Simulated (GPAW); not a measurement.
Runs of GPAW 26.7.0 on Ti. The structure is hexagonal, space group P6_3/mmc (No. 194). The conventional cell has a = 2.950 Å, b = 2.950 Å, c = 4.680 Å, α = 90.00°, β = 90.00°, γ = 120.00°. Around Ti (site symmetry -6m2) lie 12 Ti at 2.89 to 2.95 Å. 

```tsv
task	level	potentials or basis	cell	smearing	smearing order	k mesh for the DOS	dos width	optimizer	fmax	gap on the mesh (eV)	pressure (GPa)
density of states	PBEsol+D3(BJ)	PAW data sets generated in the run's folder for this functional, pw	as given	methfessel-paxton 0.1 eV	1	15 × 15 × 9	0.2 eV	-	-	none	-11.6
single point	PBE	GPAW PAW data sets (gpaw-data 1.2.1), pw	as given	gaussian 0.05 eV	-	-	-	-	-	none	(a)
density of states	PBEsol	PAW data sets generated in the run's folder for this functional, pw	as given	methfessel-paxton 0.2 eV	1	15 × 15 × 9	0.1 eV	-	-	none	-6.2
relaxation of cell and atoms	RPBE	the program's PAW data sets (release 1.2.1) made for this functional, pw	relaxed	methfessel-paxton 0.2 eV	1	-	-	FIRE	0.01 eV/Å	none	0.0
```

Alike in all rows: no spin polarisation; k mesh 10 × 10 × 6; cutoff (eV) 600.

**Question.** Fill in the values left out.

**Answer.** (a) -2.0.

Caveats: this smearing can pin the Fermi level at a band edge (some runs); pairwise dispersion overbinds metals, which lowers pressure and volume (some runs); the real-space grid changes only in steps as the cell moves (some runs).

A gap of «none» marks a metal or a gap under the smearing width.

Run times: 4 timed runs behind this (inputs of 2 atoms) needed 41 s to 5.8 min of wall time each, on one thread of Arm Neoverse V1. Among them: PBE single point, 41 s; RPBE cell relaxation, 5.8 min. The times give a sense of scale, and aren't a controlled comparison. The hosts were shared with other jobs, which can slow a run.
